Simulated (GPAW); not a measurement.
Runs of GPAW 26.7.0 on Ru. Symmetry: P6_3/mmc, No. 194, hexagonal system. The conventional cell has a = 2.706 Å, b = 2.706 Å, c = 4.282 Å, α = 90.00°, β = 90.00°, γ = 120.00°. Ru (site symmetry -6m2) is surrounded by 12 Ru at 2.65 to 2.71 Å. 

| task | level | potentials or basis | U | cell | k mesh | optimizer | fmax | max steps | eigensolver | band path | gap on the mesh (eV) | pressure (GPa) | relaxed volume (Å³/atom) |
| --- | --- | --- | --- | --- | --- | --- | --- | --- | --- | --- | --- | --- | --- |
| relaxation of cell and atoms | MS2 | GPAW PAW data sets (gpaw-data 1.2.1), pw | - | relaxed | 8 × 8 × 5 | BFGS | 0.01 eV/Å | 100 | - | - | none | 0.1 | 13.33 |
| relaxation of cell and atoms | rSCAN | GPAW PAW data sets (gpaw-data 1.2.1), pw | - | relaxed | 8 × 8 × 5 | FIRE | 0.02 eV/Å | 60 | - | - | none | 0.1 | 13.45 |
| relaxation of cell and atoms | revTPSS+D3(BJ) | GPAW PAW data sets (gpaw-data 1.2.1), pw | - | relaxed | 8 × 8 × 5 | LBFGS | 0.01 eV/Å | 100 | davidson | - | none | 0.0 | (a) |
| band structure | LDA+U | the program's PAW data sets (release 1.2.1) made for this functional, pw | Ru d U = 6 eV | as given | 8 × 8 × 5 | - | - | - | - | GMKGALHA,LM,KH | - | -28.6 | - |
| relaxation of cell and atoms | SCAN+D3(BJ) | GPAW PAW data sets (gpaw-data 1.2.1), pw | - | relaxed to 20 GPa | 8 × 8 × 5 | LBFGS | 0.02 eV/Å | 100 | - | - | none | 20.0 | - |

Alike in all rows: no spin polarisation; cutoff (eV) 600; smearing fermi-dirac 0.05 eV.

Problem. Fill in the values left out.

Solution. (a) 12.96.

Caveats: the real-space grid changes only in steps as the cell moves (some runs); the PAW data sets were made with another functional, which shifts forces and pressure a little (some runs); pairwise dispersion overbinds metals, which lowers pressure and volume (some runs); the pressure on the cell as given is tens of GPa (some runs); U without spin polarisation on a metal has little footing (some runs); the U is typed as a test and isn't derived for this compound (some runs).

A k mesh can miss the band edges, and the runs leave out spin-orbit coupling on Ru.

A gap of «none» marks a metal or a gap under the smearing width.

Wall-clock times with 2 atoms in the input: LDA+U band structure, 38 s; SCAN+D3(BJ) cell relaxation, 65 s; revTPSS+D3(BJ) cell relaxation, 96 s; MS2 cell relaxation, 1.7 min; rSCAN cell relaxation, 3.3 min. They ran on one thread of various AMD EPYC and Intel Xeon processors. Each time covers all that its run computed. The hosts were shared, so the times are rough.
